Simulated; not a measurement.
## MgPb2N2: convergence with k mesh

MgPb2N2:

```xyz
5
Lattice="3.3917 0.0000 0.0000 -1.6959 2.9373 0.0000 0.0000 0.0000 9.2350" Properties=species:S:1:pos:R:3 pbc="T T T"
Pb   -0.0032    1.9425    6.6176
Pb    1.6625    0.9645    2.6672
Mg   -0.0395    0.0735    0.0289
N     0.0022    1.9378    1.2425
N     1.6919    0.9719    7.9080
```

The cell comes from a database or a generator and needn't be the stable form of this composition.

The cell isn't the ideal one: atoms moved at random, drawn with an rms of 0.05 Å.

| Quantity | Value |
| --- | --- |
| Program | unnamed code |
| Task | convergence study |
| Functional | PBE |
| Potentials or basis | JTH PAW |
| Cutoff | 1800 eV (not typed: the program's choice for these potentials) |
| k mesh | 3 × 3 × 1 |
| Occupations | methfessel-paxton, width 0.05 eV |
| Spin | no spin polarisation |

These are the settings of the first run; the series varies k mesh, with any setting tied to it.

Hardware: 2 threads of Arm Neoverse V2, with other jobs on the host.

The values tried are 3 × 3 × 1, 4 × 4 × 1, 4 × 4 × 2, 5 × 5 × 2, 7 × 7 × 2, 8 × 8 × 3, 10 × 10 × 4, 12 × 12 × 4, loosest first. From which on does the energy stay within 1 meV/atom of the tightest run that finished?

From 7 × 7 × 2 on.

```csv
k mesh,"energy less the tightest run, at zero smearing (meV/atom)",pressure (GPa),largest force (eV/Å),gap on the mesh (eV),SCF cycles,CPU time (s),peak memory (GiB)
3 × 3 × 1,115.39,1.06,0.661,0.558,11,12,0.7
4 × 4 × 1,23.54,0.45,0.635,0.594,10,17,0.76
4 × 4 × 2,18.37,0.49,0.649,0.608,10,32,0.88
5 × 5 × 2,4.16,0.58,0.656,0.632,10,51,0.97
7 × 7 × 2,0.91,0.61,0.652,0.635,10,98,1.3
8 × 8 × 3,0.29,0.63,0.654,0.636,10,190,1.9
10 × 10 × 4,0.00,0.63,0.655,0.627,10,390,3.3
12 × 12 × 4,timed out after 54 s,-,-,-,-,-,-
```

Against the tightest run, the pressure stays within 0.1 GPa from 5 × 5 × 2 on; the largest force stays within 0.005 eV/Å from 5 × 5 × 2 on; the gap on the mesh stays within 0.01 eV from 5 × 5 × 2 on. Meshes of other sizes hit other points, so gaps and Fermi surfaces needn't settle smoothly. The tightest run that finished is the yardstick and may itself not be fully converged.

Caveat, for the tightest run too: spin-orbit coupling is left out, which as a rule narrows the gap of such compounds by several tenths of an eV.
